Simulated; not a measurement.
MoPt3: equation of state with PBEsol

Crystal: MoPt3.

```xyz
4
Lattice="2.7929 0.0000 0.0000 0.0000 4.5647 0.0000 0.0000 0.0000 4.8978" Properties=species:S:1:pos:R:3 pbc="T T T"
Pt    0.0000    2.2823    4.1489
Pt    1.3964    0.0000    3.2152
Pt    1.3964    2.2823    1.6553
Mo    0.0000    0.0000    0.7761
```

The cell comes from a database or a generator and needn't be the stable form of this composition.

| Item | Value |
| --- | --- |
| Program | unnamed code |
| Task | equation of state |
| Functional | PBEsol |
| Potentials or basis | all-electron LAPW, scalar-relativistic |
| Basis error allowed | 0.001 eV/atom |
| k mesh | 9 × 6 × 6 |
| Occupations | fermi-dirac, width 0.05 eV |
| Spin | no spin polarisation |

```yaml
Equilibrium_volume: 14.99 Å³/atom
Bulk_modulus_at_fixed_shape_and_positions: 296 GPa
Pressure_derivative_of_the_bulk_modulus: 5.1
```

Energy against volume, from the lowest point:
| volume (Å³/atom) | energy (meV/atom) |
| --- | --- |
| 14.673 | 6.57 |
| 14.986 | 0.00 |
| 15.298 | 5.50 |
| 15.610 | 21.63 |
| 15.922 | 47.12 |
| 16.234 | 80.82 |
| 16.547 | 121.74 |

All runs of the series together: 11 min on 2 threads of Intel(R) Xeon(R) 6975P-C (Granite Rapids), on a shared host.

Caveat: the cell was scaled at fixed shape and fractional positions, which overstates the stiffness of a crystal with free parameters, most of all of layers and chains. The run has no spin-orbit coupling, so splittings on Pt are missing.
